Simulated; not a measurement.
# Ge2Mo (I4/mmm): a series of runs

One crystal, Ge2Mo, is run at these levels: LDA; tasks: single point, equation of state.

Program: an electronic-structure code. These are calculated values, not measurements. Logs are shortened: lines on timing, memory, paths and dates and some standing lists are left out, and cuts for length are marked.

## 1. The structure

The structure is tetragonal, space group I4/mmm (No. 139). Conventional cell: a = 3.320 Å, b = 3.320 Å, c = 8.186 Å, α = 90.00°, β = 90.00°, γ = 90.00°. Mo (site symmetry 4/mmm) has 10 Ge at 2.70 to 2.77 Å as nearest neighbours. Around Ge (site symmetry 4mm) lie 5 Ge at 2.65 to 2.76 Å and 5 Mo at 2.70 to 2.77 Å.

The cell comes from a database or a generator and needn't be the stable form of this composition.

## 2. Single point, LDA, 14.14 Å³/atom (volume scaled by 0.94)

input.yaml

```yaml
crystal:
  lattice:
    - [-1.6262074357, 1.6262074357, 4.0096317354]
    - [1.6262074357, -1.6262074357, 4.0096317354]
    - [1.6262074357, 1.6262074357, -4.0096317354]
  atoms:
    - { symbol: Mo, position: [0.0, 0.0, 0.0] }
    - { symbol: Ge, position: [0.33832571, 0.33832571, 0.0] }
    - { symbol: Ge, position: [0.66167429, 0.66167429, 0.0] }
kpoints:
  mp_grid: { grid: [11, 11, 11] }
scf:
  occupations: { method: fermi_dirac, width: 0.05 }
hamiltonian:
  xc: lda
  pseudopotentials: { kind: all_electron, lapw: { basis_error: 0.002 } }
output:
  forces: true
  stress: true
  eigenvalues: true
```

Potentials or basis: all-electron LAPW, scalar-relativistic.

On the command line:

```bash
$ dft run input.yaml --threads 2 --pin off --max-ram 6144MiB --backend cpu --events-out ev --progress --plain --runs-dir out
```

The program printed:

```text
Warning: RAYON_NUM_THREADS=2 ignored (pool sized by the plan → 2); use --threads N
LAPW: plane waves up to 8.137 Å⁻¹, error target 2.0e-3 eV per atom; small_component_spin mean_spin; Ge in spheres of 1.297 Å, 22 of its electrons in bands, Dirac shells []; Mo in spheres of 1.313 Å, 30 of its electrons in bands, Dirac shells [] (how accurate: hamiltonian.pseudopotentials.lapw.basis_error, Limitations)
Engine: dft, aarch64-unknown-linux-gnu
Pseudopotentials: kind: all_electron
Pseudopotential: Mo, LAPW, valence charge 30, lapw/all_electron/scalar/gaussian/Mo, Koelling and Harmon's equation, gaussian nucleus
Pseudopotential: Ge, LAPW, valence charge 22, lapw/all_electron/scalar/gaussian/Ge, Koelling and Harmon's equation, gaussian nucleus
Functional definition: SPW92
  exchange = slater_x
  correlation = pw_c
Crystal: 3 atoms, lattice volume = 42.415 Å³
Basis set: ecut = 252.28404114532233 eV, 379 PW (Γ), FFT grids on a1+a3, a2+a3, a3, exchange–correlation at level 2
Bands: 45, of which v1, the nominal top of the filled ones, is band 37 counted from 1 (36 counted from 0)
Symmetry: 16 space group operations
Space group: I4/mmm (ITA 139), of the structure as read, at distance tolerance 3.5e-5 Å
k-points: 126 of 1331
Non-local potential: Mo, projectors of the file, none
Non-local potential: Ge, projectors of the file, none
Initial density: superposition of atomic densities (chi_scale 0.1, normalization cell, long waves kept (reshape's long-wave potential 0.00 eV rms))
Initial wavefunctions: plane waves of lowest kinetic energy (no species holds an atomic orbital)
Functional: x = slater, c = lda
iter 1 solved again at ethr=1.35e-3 eV; its pass at ethr=1.00e-1 eV (dr2=9.98e-1 eV) is discarded
SCF iter   1: F=—  HF=-224140.544677 eV  |F-HF|=—  |Δ(HF+E_count)|=         —  Δρ=4.43e-2  dr2=9.99e-1  ethr=1.35e-3  ⟨swp⟩=2.0  Hψ=35069  notcnv=0
preconditioner: auto → Kerker (q_TF=auto, 2.993 Å⁻¹)  [metal: Δε(μ)=0.018 eV  Ē_g=24.489 eV  σ=0.050 eV  W_gap=0.09  n_scr=14 (ndim 8)  ℏωp=36.1 eV  f_vac=0.000  D(μ)=0.99/eV (n_scr^D=2)]
SCF iter   2: F=—  HF=-224139.929888 eV  |F-HF|=—  |Δ(HF+E_count)|=   6.15e-1  Δρ=1.77e-2  dr2=2.33e-1  ethr=1.35e-3  ⟨swp⟩=2.1  Hψ=17301  notcnv=0
SCF iter   3: F=—  HF=-224139.845923 eV  |F-HF|=—  |Δ(HF+E_count)|=   8.40e-2  Δρ=1.33e-2  dr2=6.76e-2  ethr=3.15e-4  ⟨swp⟩=2.0  Hψ=17106  notcnv=0
SCF iter   4: F=—  HF=-224139.828335 eV  |F-HF|=—  |Δ(HF+E_count)|=         —  Δρ=4.86e-3  dr2=1.36e-2  ethr=9.13e-5  ⟨swp⟩=2.0  Hψ=16222  notcnv=0
the basis was enlarged: its passes take 119.4 KiB over the memory plan, 2 of 2 planned eigensolver slots
SCF iter   5: F=—  HF=-224139.824421 eV  |F-HF|=—  |Δ(HF+E_count)|=   3.91e-3  Δρ=2.75e-3  dr2=4.37e-3  ethr=1.84e-5  ⟨swp⟩=2.0  Hψ=16330  notcnv=0
SCF iter   6: F=—  HF=-224139.823731 eV  |F-HF|=—  |Δ(HF+E_count)|=   6.90e-4  Δρ=9.54e-4  dr2=6.78e-4  ethr=5.90e-6  ⟨swp⟩=2.0  Hψ=16326  notcnv=0
iter 7 solved again at ethr=4.64e-8 eV; its pass at ethr=9.16e-7 eV (dr2=3.43e-5 eV) is discarded
SCF iter   7: F=—  HF=-224139.823532 eV  |F-HF|=—  |Δ(HF+E_count)|=   1.98e-4  Δρ=2.67e-4  dr2=3.43e-5  ethr=4.64e-8  ⟨swp⟩=2.0  Hψ=27804  notcnv=0
SCF iter   8: F=—  HF=-224139.823529 eV  |F-HF|=—  |Δ(HF+E_count)|=   3.09e-6  Δρ=7.47e-5  dr2=4.29e-6  ethr=4.64e-8  ⟨swp⟩=2.0  Hψ=16316  notcnv=0
SCF iter   9: F=—  HF=-224139.823529 eV  |F-HF|=—  |Δ(HF+E_count)|=   7.73e-7  Δρ=1.95e-5  dr2=2.90e-7  ethr=5.80e-9  ⟨swp⟩=2.0  Hψ=16316  notcnv=0
SCF iter  10: F=-224139.823528 eV  HF=-224139.823529 eV  |F-HF|=6.55e-9  |Δ(HF+E_count)|=   2.37e-8  Δρ=4.92e-6  dr2=1.08e-8  ethr=3.92e-10  ⟨swp⟩=2.0  Hψ=16316  notcnv=0
SCF 1 converged in 10 iterations: F = -224139.823528 eV  dr2 = 1.08e-8
SCF converged after 10 iterations
Free energy (F): -224139.823528 eV
Harris-Foulkes:  -224139.823529 eV  (|F-HF|=6.55e-9)
Internal energy: -224139.818267 eV  (E = F + TS)
E sigma→0 (E₀):  -224139.820898 eV
Entropy (-TS):   -0.005261 eV (-1.754 meV/atom)
Fermi energy:    20.382270 eV
--- Per-component energies (eV) ---
  E_band       = -5786.421768
  E_kinetic    = 230454.869362
  E_xc         = -7442.237280
  E_electrostatic = -447152.450349  (all electrons and nuclei)
  E_smearing   = -0.005261  (= −TS)
  E_closure    = 0.000000  (closes the sum)
  E_atoms      = -224116.583838  (free atoms, spherical and without spin; not in F)
  Σ components = -224139.823528   (vs F -224139.823528, Δ=0.00e0)
  Basis errors (estimates in eV, not in F): energy 5.3e-4 per atom: plane waves 4.7e-4 (2.5e-4 summed), levels above the bands 3.7e-92, relativity 5.6e-9, radial functions 6.7e-5, core shells 5.2e-7; eigenvalues (radial functions only) 4.2e-6; not estimated: angular momenta, meshes, grids; target (lapw.basis_error) 2.0e-3; muffin-tin radii Ge 1.297 Å, Mo 1.313 Å
--- Forces (eV/Å), atoms counted from 1 ---
  atom   1  Mo    -0.00000000     0.00000000    -0.00000000
  atom   2  Ge     0.00000000     0.00000000    -0.18483960
  atom   3  Ge    -0.00000000     0.00000000     0.18483960
  max |Σ_I F_I| component: 2.78e-17 eV/Å
--- Stress (GPa, compression-positive) ---
        5.144232       0.000000       0.000000
        0.000000       5.144232       0.000000
        0.000000       0.000000       7.613213
  P = ⅓ Tr σ = 5.9672 GPa (59.672 kbar)
--- Band table (eV; the first three rows and the last of 126) ---
  k-point 0: bands = ["-354.5492", "-354.5492", "-354.5310", "-197.1247", "-197.1048", "-197.0945", "-197.0832", "-197.0832", "-142.4214", "-142.4207", "-90.0742", "-90.0720", "-90.0720", "-90.0698", "-90.0698", "-90.0689", "-40.2483", "-14.4528", "-14.3924", "-14.3924", "-4.4289", "-4.4284", "-4.4088", "-4.3731", "-4.3731", "-4.3315", "-4.3246", "-4.3246", "-4.3237", "-4.2695", "6.3257", "14.0874", "15.7588", "17.5060", "17.8839", "17.8839", "20.8248", "23.4598", "24.1872", "24.1872", "24.2723", "25.5322", "25.6254", "25.6254", "29.7185"]
  k-point 1: bands = ["-354.5492", "-354.5492", "-354.5310", "-197.1247", "-197.1048", "-197.0945", "-197.0832", "-197.0832", "-142.4214", "-142.4207", "-90.0742", "-90.0720", "-90.0719", "-90.0700", "-90.0698", "-90.0689", "-40.2459", "-14.4490", "-14.4096", "-14.4076", "-4.4323", "-4.4218", "-4.4108", "-4.3779", "-4.3721", "-4.3343", "-4.3300", "-4.3253", "-4.3117", "-4.2666", "6.5783", "14.3096", "15.2573", "17.3931", "17.5720", "18.6137", "19.9772", "22.5119", "23.6705", "24.2532", "24.7067", "24.7653", "26.7707", "27.2805", "31.0006"]
  k-point 2: bands = ["-354.5492", "-354.5492", "-354.5310", "-197.1247", "-197.1048", "-197.0945", "-197.0832", "-197.0832", "-142.4213", "-142.4208", "-90.0741", "-90.0721", "-90.0715", "-90.0704", "-90.0698", "-90.0689", "-40.2395", "-14.4539", "-14.4481", "-14.4392", "-4.4529", "-4.4086", "-4.4082", "-4.3865", "-4.3652", "-4.3390", "-4.3389", "-4.3139", "-4.3012", "-4.2567", "7.3065", "14.5941", "14.7954", "16.3380", "17.7923", "18.3985", "19.3605", "21.8992", "23.6723", "24.2643", "24.4027", "24.7630", "28.1500", "28.8911", "29.9007"]
  k-point 125: bands = ["-354.5492", "-354.5492", "-354.5310", "-197.1247", "-197.1048", "-197.0945", "-197.0832", "-197.0832", "-142.4212", "-142.4210", "-90.0727", "-90.0722", "-90.0720", "-90.0707", "-90.0696", "-90.0695", "-40.2466", "-14.4662", "-14.4100", "-14.3906", "-4.5038", "-4.4412", "-4.4313", "-4.4218", "-4.4209", "-4.3132", "-4.2797", "-4.2775", "-4.2724", "-4.2491", "8.2858", "9.7257", "17.0569", "18.3630", "19.5255", "19.6351", "19.8756", "20.0375", "21.3690", "24.3295", "25.1593", "27.8481", "29.0409", "29.1818", "29.4531"]
```

Wall time 30 s (2 threads of Arm Neoverse V2, shared host); peak memory 0.67 GiB.

What came out:

```yaml
Free_energy: -224139.8235 eV
Pressure: 6.0 GPa
Largest_force: 0.185 eV/Å
Band_gap_on_the_k_mesh: none (metal or under the smearing width)
```

## 3. Single point, LDA, 14.44 Å³/atom (volume scaled by 0.96)

Edit input.yaml of step 2 so:

```diff
@@ -2,5 +2,5 @@
   lattice:
-    - [-1.6262074357, 1.6262074357, 4.0096317354]
-    - [1.6262074357, -1.6262074357, 4.0096317354]
-    - [1.6262074357, 1.6262074357, -4.0096317354]
+    - [-1.637659978, 1.637659978, 4.0378695089]
+    - [1.637659978, -1.637659978, 4.0378695089]
+    - [1.637659978, 1.637659978, -4.0378695089]
   atoms:
```

Potentials or basis: all-electron LAPW, scalar-relativistic.

On the command line:

```bash
$ dft run input.yaml --threads 2 --pin off --max-ram 6144MiB --backend cpu --events-out ev --progress --plain --runs-dir out
```

Run time: 30 s. Hardware: 2 threads of Arm Neoverse V2, shared host; peak memory 0.67 GiB.

The run converged. Its results:

- Free energy: -224139.8445 eV
- Pressure: 1.6 GPa
- Largest force: 0.115 eV/Å
- Band gap on the k mesh: none (metal or under the smearing width)

## 4. Single point, LDA, 14.74 Å³/atom (volume scaled by 0.98)

Edit input.yaml of step 3 so:

```diff
@@ -2,5 +2,5 @@
   lattice:
-    - [-1.637659978, 1.637659978, 4.0378695089]
-    - [1.637659978, -1.637659978, 4.0378695089]
-    - [1.637659978, 1.637659978, -4.0378695089]
+    - [-1.6489545417, 1.6489545417, 4.0657177649]
+    - [1.6489545417, -1.6489545417, 4.0657177649]
+    - [1.6489545417, 1.6489545417, -4.0657177649]
   atoms:
```

On the command line:

```bash
$ dft run input.yaml --threads 2 --pin off --max-ram 6144MiB --backend cpu --events-out ev --progress --plain --runs-dir out
```

It took 31 s on 2 threads of Arm Neoverse V2, shared host; peak memory 0.67 GiB.

The run converged. Its results:

| Quantity | Value |
| --- | --- |
| Free energy | -224139.8422 eV |
| Pressure | -2.3 GPa |
| Largest force | 0.051 eV/Å |
| Band gap on the k mesh | none (metal or under the smearing width) |

## 5. Single point, LDA, 15.04 Å³/atom

Edit input.yaml of step 4 so:

```diff
@@ -2,5 +2,5 @@
   lattice:
-    - [-1.6489545417, 1.6489545417, 4.0657177649]
-    - [1.6489545417, -1.6489545417, 4.0657177649]
-    - [1.6489545417, 1.6489545417, -4.0657177649]
+    - [-1.6600964644, 1.6600964644, 4.0931896642]
+    - [1.6600964644, -1.6600964644, 4.0931896642]
+    - [1.6600964644, 1.6600964644, -4.0931896642]
   atoms:
```

On the command line:

```bash
$ dft run input.yaml --threads 2 --pin off --max-ram 6144MiB --backend cpu --events-out ev --progress --plain --runs-dir out
```

Wall time 30 s (2 threads of Arm Neoverse V2, shared host); peak memory 0.67 GiB.

It converged, with:

```yaml
Free_energy: -224139.8191 eV
Pressure: -5.8 GPa
Largest_force: 0.010 eV/Å
Band_gap_on_the_k_mesh: none (metal or under the smearing width)
```

## 6. Single point, LDA, 15.34 Å³/atom (volume scaled by 1.02)

Edit input.yaml of step 5 so:

```diff
@@ -2,5 +2,5 @@
   lattice:
-    - [-1.6600964644, 1.6600964644, 4.0931896642]
-    - [1.6600964644, -1.6600964644, 4.0931896642]
-    - [1.6600964644, 1.6600964644, -4.0931896642]
+    - [-1.6710908011, 1.6710908011, 4.1202976705]
+    - [1.6710908011, -1.6710908011, 4.1202976705]
+    - [1.6710908011, 1.6710908011, -4.1202976705]
   atoms:
```

Potentials or basis: all-electron LAPW, scalar-relativistic.

On the command line:

```bash
$ dft run input.yaml --threads 2 --pin off --max-ram 6144MiB --backend cpu --events-out ev --progress --plain --runs-dir out
```

It took 30 s on 2 threads of Arm Neoverse V2, shared host; peak memory 0.67 GiB.

Results (log left out):

| Quantity | Value |
| --- | --- |
| Free energy | -224139.7776 eV |
| Pressure | -8.9 GPa |
| Largest force | 0.066 eV/Å |
| Band gap on the k mesh | none (metal or under the smearing width) |

## 7. Single point, LDA, 15.64 Å³/atom (volume scaled by 1.04)

Edit input.yaml of step 6 so:

```diff
@@ -2,5 +2,5 @@
   lattice:
-    - [-1.6710908011, 1.6710908011, 4.1202976705]
-    - [1.6710908011, -1.6710908011, 4.1202976705]
-    - [1.6710908011, 1.6710908011, -4.1202976705]
+    - [-1.6819423442, 1.6819423442, 4.1470535999]
+    - [1.6819423442, -1.6819423442, 4.1470535999]
+    - [1.6819423442, 1.6819423442, -4.1470535999]
   atoms:
```

On the command line:

```bash
$ dft run input.yaml --threads 2 --pin off --max-ram 6144MiB --backend cpu --events-out ev --progress --plain --runs-dir out
```

Wall time 30 s (2 threads of Arm Neoverse V2, shared host); peak memory 0.67 GiB.

It converged, with:

```yaml
Free_energy: -224139.7198 eV
Pressure: -11.6 GPa
Largest_force: 0.119 eV/Å
Band_gap_on_the_k_mesh: none (metal or under the smearing width)
```

## 8. Single point, LDA, 15.94 Å³/atom (volume scaled by 1.06)

Edit input.yaml of step 7 so:

```diff
@@ -2,5 +2,5 @@
   lattice:
-    - [-1.6819423442, 1.6819423442, 4.1470535999]
-    - [1.6819423442, -1.6819423442, 4.1470535999]
-    - [1.6819423442, 1.6819423442, -4.1470535999]
+    - [-1.6926556416, 1.6926556416, 4.1734686662]
+    - [1.6926556416, -1.6926556416, 4.1734686662]
+    - [1.6926556416, 1.6926556416, -4.1734686662]
   atoms:
```

On the command line:

```bash
$ dft run input.yaml --threads 2 --pin off --max-ram 6144MiB --backend cpu --events-out ev --progress --plain --runs-dir out
```

Run time: 27 s. Hardware: 2 threads of Arm Neoverse V2, shared host; peak memory 0.64 GiB.

It converged, with:

* Free energy: -224139.6475 eV
* Pressure: -14.0 GPa
* Largest force: 0.168 eV/Å
* Band gap on the k mesh: none (metal or under the smearing width)

## 9. Equation of state, LDA

Potentials or basis: all-electron LAPW, scalar-relativistic.

This step only gathers the single runs of the series.

What came out:

```
Equilibrium volume                        : 14.56 Å³/atom
Bulk modulus at fixed shape and positions : 191 GPa
Pressure derivative of the bulk modulus   : 4.7
```

Energy against volume, from the lowest point:
```csv
volume (Å³/atom),energy (meV/atom)
14.138,6.99
14.439,0.00
14.740,0.78
15.041,8.47
15.341,22.30
15.642,41.57
15.943,65.68
```

Caveat: the cell was scaled at fixed shape and fractional positions, which overstates the stiffness of a crystal with free parameters, most of all of layers and chains.
